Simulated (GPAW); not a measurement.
The system is Sb.

```
Sb
1.0
     0.00000    2.37124    2.37124
     2.37124    0.00000    2.37124
     2.37124    2.37124    0.00000
Sb
1
Direct
  0.00000 0.00000 0.00000
```

This isn't the form of Sb at room conditions, which is rhombohedral.

* Program: GPAW 26.7.0
* Task: relaxation of cell and atoms
* Functional: LDA
* Potentials or basis: the program's PAW data sets (release 1.2.1) made for this functional
* Cutoff: 600 eV
* Basis: pw
* k mesh: 8 × 8 × 8
* Occupations: fermi-dirac, width 0.05 eV
* Spin: no spin polarisation

At the start: pressure -2.1 GPa; volume 26.67 Å³/atom.

**Question.** Where does the relaxation end?

**Answer.** Over 3 steps the energy falls by 4.7 meV/atom and the volume is 25.83 Å³/atom (-3.1 %); space group Fm-3m (No. 225, to 0.05 Å).

Step by step:
| step | energy change (eV) | largest force (eV/Å) | pressure (GPa) | volume (Å³) |
| --- | --- | --- | --- | --- |
| 1 | 0.0000 | 0.0000 | -2.11 | 26.67 |
| 2 | -0.0037 | 0.0000 | -1.13 | 26.27 |
| 3 | -0.0047 | 0.0000 | 0.04 | 25.83 |

Final structure:
```xyz
1
Lattice="0.0000 2.3461 2.3461 2.3461 0.0000 2.3461 2.3461 2.3461 0.0000" Properties=species:S:1:pos:R:3 pbc="T T T"
Sb    0.0000    0.0000    0.0000
```

Caveat: the real-space grid changes only in steps as the cell moves.

The LDA cell relaxation behind this needed 26 s of wall time on one thread of Arm Neoverse N1. The host was shared with other jobs.
